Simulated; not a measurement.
ThP:

```
CELL_PARAMETERS angstrom
0.00000 2.91200 2.91200
2.91200 0.00000 2.91200
2.91200 2.91200 0.00000
ATOMIC_POSITIONS crystal
Th 0.50000 0.50000 0.50000
P 0.00000 0.00000 0.00000
```

| Quantity | Value |
| --- | --- |
| Program | unnamed code |
| Task | relaxation of cell and atoms |
| Functional | PBE |
| Potentials or basis | built-in PAW |
| Cutoff | 420 eV (not typed: the program's choice for these potentials) |
| k mesh | 8 × 8 × 8 |
| Occupations | fermi-dirac, width 0.05 eV |
| Spin | no spin polarisation |
| Hubbard terms | Th f U = 3 eV |

At the start: volume 24.69 Å³/atom.

Where does the relaxation end?

It ends after 4 steps and the volume is 25.48 Å³/atom (+3.2 %); space group Fm-3m (No. 225, to 0.05 Å).

Step by step:
```
step  energy change (eV)  largest force (eV/Å)  volume (Å³)
   1              0.0000                0.0000        49.39
   2             -0.0172                0.0000        51.13
   3             -0.0175                0.0000        50.96
   4             -0.0176                0.0000        50.96
```

Final structure:
```yaml
crystal:
  lattice:
    - [0.00000, 2.94267, 2.94267]
    - [2.94267, 0.00000, 2.94267]
    - [2.94267, 2.94267, 0.00000]
  atoms:
    - { symbol: Th, position: [0.50000, 0.50000, 0.50000] }
    - { symbol: P, position: [0.00000, 0.00000, 0.00000] }
```

Caveat: the magnetic or orbital state may not be the lowest; the plane-wave basis is chosen anew once the cell has moved, so the energies of steps on either side of that aren't comparable; U without spin polarisation on a metal has little footing; the U is typed as a test and isn't derived for this compound.

Time and hardware: the PBE+U cell relaxation behind this (2 atoms in its input) needed 6 s of wall time on 2 threads of Arm Neoverse V1, with a peak memory of 0.36 GiB. Command: `dft run input.yaml --threads 2 --pin off --max-ram 5632MiB --backend cpu --events-out ev --progress --plain --runs-dir out`. The host was shared, and the program was a development build.
